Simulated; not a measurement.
H: what changed settings do

The reference input for the program (plane-wave DFT with PAW):

```yaml
crystal:
  lattice:
    - [5.1702470185, 0.0, 0.0]
    - [-2.5851235093, 4.4775652619, 0.0]
    - [0.0, 0.0, 3.849525]
  atoms:
    - { symbol: H, position: [0.33333333, 0.66666667, 0.25], spin: 1.0 }
    - { symbol: H, position: [0.66666667, 0.33333333, 0.75], spin: 1.0 }
basis:
  ecutwfc: 420
kpoints:
  mp_grid: { grid: [3, 3, 4] }
hamiltonian:
  xc: pbe
scf:
  occupations: { method: gaussian, width: 0.1 }
  lower_state_search: "off"
output:
  forces: true
  stress: true
  eigenvalues: true
  populations: true
magnetization:
  spin_polarized: true
```

Command:

```bash
dft run input.yaml --threads 1 --pin off --max-ram 1331MiB --backend cpu --events-out ev --progress --plain --runs-dir out
```

The run converges in 9 SCF iterations on 9 irreducible k-points: pressure 0.14 GPa, gap on the sampled k-points 6.61 eV, cell moment 2.00 μB. It warns that not every printed level is settled; that the state wasn't tested for a lower one.

These settings were drawn at random to show what each does; none of the numbers is a converged property of the crystal. Each trial's input is given as a difference from the reference's; energies are extrapolated to zero smearing where there is one, and pressure is positive in compression. Charged cells sit in a uniform background, and their pressures hang on that convention.

Trial 1 (volume scaled):

```diff
 crystal:
   lattice:
-    - [5.1702470185, 0.0, 0.0]
-    - [-2.5851235093, 4.4775652619, 0.0]
-    - [0.0, 0.0, 3.849525]
+    - [4.8899161697, 0.0, 0.0]
+    - [-2.4449580849, 4.2347916253, 0.0]
+    - [0.0, 0.0, 3.6408037132]
   atoms:
-    - { symbol: H, position: [0.33333333, 0.66666667, 0.25], spin: 1.0 }
-    - { symbol: H, position: [0.66666667, 0.33333333, 0.75], spin: 1.0 }
+    - { symbol: H, position: [0.3333333333, 0.6666666667, 0.25], spin: 1.03 }
+    - { symbol: H, position: [0.6666666667, 0.3333333333, 0.75], spin: 1.03 }
 output:
+  dos: { method: smearing }
```

What happens?

The run converges in 9 SCF iterations on 9 irreducible k-points: energy 8.97 meV per atom above the reference, pressure 0.29 GPa, gap on the sampled k-points 6.48 eV, cell moment 2.00 μB. It warns that not every printed level is settled; that the state wasn't tested for a lower one.

Trial 2 (strained):

```diff
 crystal:
   lattice:
-    - [5.1702470185, 0.0, 0.0]
-    - [-2.5851235093, 4.4775652619, 0.0]
-    - [0.0, 0.0, 3.849525]
+    - [5.136967286, 0.0826163999, -0.1135895215]
+    - [-2.496935742, 4.7090931226, 0.0261964324]
+    - [-0.0845734645, -0.0263064909, 3.8446092892]
   atoms:
-    - { symbol: H, position: [0.33333333, 0.66666667, 0.25], spin: 1.0 }
-    - { symbol: H, position: [0.66666667, 0.33333333, 0.75], spin: 1.0 }
+    - { symbol: H, position: [0.3333333333, 0.6666666667, 0.25], spin: 1.03 }
+    - { symbol: H, position: [0.6666666667, 0.3333333333, 0.75], spin: 1.03 }
 basis:
-  ecutwfc: 420
+  ecutwfc: "36 Ry"
 kpoints:
-  mp_grid: { grid: [3, 3, 4] }
+  mp_grid: { kspacing: 1.4 }
 scf:
+  max_iter: 100
```

How does this run end?

The run converges in 9 SCF iterations on 2 irreducible k-points: energy 25.1 meV per atom below the reference, pressure -0.01 GPa, largest force 0.011 eV/Å, gap on the sampled k-points 8.20 eV, cell moment 2.00 μB. It warns that not every printed level is settled; that the state wasn't tested for a lower one.

Trial 3:

```diff
 crystal:
   atoms:
-    - { symbol: H, position: [0.33333333, 0.66666667, 0.25], spin: 1.0 }
-    - { symbol: H, position: [0.66666667, 0.33333333, 0.75], spin: 1.0 }
+    - { symbol: H, position: [0.3333333333, 0.6666666667, 0.25], spin: 1.03 }
+    - { symbol: H, position: [0.6666666667, 0.3333333333, 0.75], spin: 1.03 }
 scf:
-  occupations: { method: gaussian, width: 0.1 }
+  occupations: { method: tetrahedron }
+  max_iter: 2
```

How does this run end?

It warns that forces and stress under tetrahedra may miss the energy's slope. The run stops unconverged after 2 SCF iterations:

```text
Error: did not converge after 2 iterations: dr2 = 1.90e-2 (threshold 1.00e-7), under the density mixer `msr1`, which `scf.mixing.algorithm: auto` chose by the deck's other keys (type `scf.mixing.algorithm: msr1` to keep it); raise `scf.max_iter`, which need not help a stalled SCF …
```

Next try, with these keys changed back:

```diff
 scf:
-  max_iter: 2
+  max_iter: 91
```

The run converges in 9 SCF iterations on 9 irreducible k-points: the reference's energy to 0.01 meV per atom, pressure 0.14 GPa, gap on the sampled k-points 6.61 eV, cell moment 2.00 μB. It warns that the printed bands weren't solved further after the SCF; that the state wasn't tested for a lower one; that forces and stress under tetrahedra may miss the energy's slope.

Trial 4:

```diff
 crystal:
   lattice:
-    - [5.1702470185, 0.0, 0.0]
-    - [-2.5851235093, 4.4775652619, 0.0]
-    - [0.0, 0.0, 3.849525]
+    - [5.3209207694, 0.0, 0.0]
+    - [-2.6604603847, 4.6080525578, 0.0]
+    - [0.0, 0.0, 3.9617096536]
   atoms:
-    - { symbol: H, position: [0.33333333, 0.66666667, 0.25], spin: 1.0 }
-    - { symbol: H, position: [0.66666667, 0.33333333, 0.75], spin: 1.0 }
+    - { symbol: H, position: [0.3333333333, 0.6666666667, 0.25], spin: 1.03 }
+    - { symbol: H, position: [0.6666666667, 0.3333333333, 0.75], spin: 1.03 }
+total_charge: 5
 basis:
+  xc_grid: 1
 hamiltonian:
-  xc: pbe
+  xc: pbesol
 scf:
+  max_iter: 96
+phonons:
+  method: fd
```

What does the program give?

The program refuses the input:

```text
Error: invalid value for `phonons.supercell`: required by the finite-displacement method on a deck with neither qmesh nor qpoints — the diagonal repeat sets the real-space truncation of the force constants; set supercell: [n1, n2, n3], or qmesh: [n1, n2 …
```

Next try, with these keys changed back:

```diff
-phonons:
-  method: fd
```

The program refuses the input:

```text
Error: inconsistent input (total_charge): 5 leaves -3.000 electrons of the 2 valence electrons — a charged cell must keep at least one electron
```

Next try, with these keys changed back:

```diff
-total_charge: 5
```

The run converges in 9 SCF iterations on 9 irreducible k-points: pressure 0.09 GPa, gap on the sampled k-points 6.63 eV, cell moment 2.00 μB. It warns that not every printed level is settled; that the state wasn't tested for a lower one.

Trial 5:

```diff
 crystal:
   atoms:
-    - { symbol: H, position: [0.33333333, 0.66666667, 0.25], spin: 1.0 }
-    - { symbol: H, position: [0.66666667, 0.33333333, 0.75], spin: 1.0 }
+    - { symbol: H, position: [0.3333333333, 0.6666666667, 0.25], spin: 1.03 }
+    - { symbol: H, position: [0.6666666667, 0.3333333333, 0.75], spin: 1.03 }
 hamiltonian:
-  xc: pbe
+  xc: blyp
```

How does this run end?

The run converges in 18 SCF iterations on 9 irreducible k-points: pressure 0.29 GPa, gap on the sampled k-points 3.95 eV, cell moment 2.00 μB. It warns that the state wasn't tested for a lower one.

Trial 6 (origin moved):

```diff
 crystal:
   atoms:
-    - { symbol: H, position: [0.33333333, 0.66666667, 0.25], spin: 1.0 }
-    - { symbol: H, position: [0.66666667, 0.33333333, 0.75], spin: 1.0 }
+    - { symbol: H, position: [0.5133333333, 1.4156666667, 0.838], spin: 1.03 }
+    - { symbol: H, position: [0.8466666667, 1.0823333333, 1.338], spin: 1.03 }
 basis:
-  ecutwfc: 420
+  ecutwfc: 280
 scf:
-  occupations: { method: gaussian, width: 0.1 }
+  occupations: { method: cold, width: 0.035 }
```

What happens?

The run converges in 9 SCF iterations on 9 irreducible k-points: energy 29.9 meV per atom above the reference, pressure 0.16 GPa, gap on the sampled k-points 6.59 eV, cell moment 2.00 μB. It warns that the cutoff lies under the recommended one, 420 eV for these potentials; that not every printed level is settled; that the state wasn't tested for a lower one.

Run times: 8 of the runs behind this (inputs of 2 atoms; 1 unconverged or failed) lasted 1.1 to 6.6 s of wall time each (median 4.4 s), on one thread (processor not recorded). Among them: PBE single point (5 runs), 3.1 to 5.6 s each; BLYP single point, 5.4 s; PBEsol single point, 6.6 s. The times give a sense of scale, and aren't a controlled comparison. The program was a development build.
